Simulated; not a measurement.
## SrTl (Pm-3m) under several functionals

Plane-wave DFT with scalar-relativistic PAW potentials. The same structure was relaxed (cell and atoms, symmetry kept) in separate runs at each level. No spin polarisation.

| level | cutoff (eV) | k mesh | V (Å³/atom) | a (Å) | B0 (GPa) |
| --- | --- | --- | --- | --- | --- |
| LDA | 420 | 10×10×10 | 30.936 | 3.955 | – |
| PBE+D3(BJ) | 420 | 10×10×10 | 32.995 | 4.041 | – |
| r2SCAN | 500 | 10×10×10 | 33.644 | 4.067 | 30 |
| PBE | 420 | 10×10×10 | 34.761 | 4.112 | – |

Where does PBEsol (420 eV, k mesh 10×10×10) fall?

V (Å³/atom) 32.517, a (Å) 4.021, B0 (GPa) 30. Its volume is between those of LDA and PBE+D3(BJ). The usual order of volumes, LDA < PBEsol < PBE, holds here (30.936, 32.517, 34.761 Å³/atom). As a rule LDA overbinds; PBEsol, built on the gradient expansion of slowly varying densities, lies between LDA and PBE; PBE's stronger gradient term for exchange weakens bonds. Adding D3 to PBE changes the volume by -5.1 %; the term is attractive, so it pulls cells in. In metals the pairwise form ignores screening by the conduction electrons, so it can pull in too far. r2SCAN lies 3.2 % under PBE in volume. B0 goes from 30.1 to 29.9 GPa as the volume grows by 3.5 %; on one curve with B' = 4.7 the volume alone, B ∝ V^(−B'), would give 25.6 GPa, and the rest of the difference is the functional's own stiffness.

Spin–orbit coupling is left out, which can shift energies with elements as heavy as these.

Cost: 16 of the runs behind this (inputs of 2 atoms) needed 2.7 to 38 s of wall time each (median 6.5 s), on one thread of various AMD EPYC, Arm Neoverse and Intel Xeon processors. For example: PBEsol single point (7 runs), 2.7 to 3.3 s each; PBEsol cell relaxation, 16 s; r2SCAN cell relaxation, 37 s; PBE+D3(BJ) cell relaxation, 38 s. Each time covers all that its run computed. The hosts were shared, and the program was a development build.
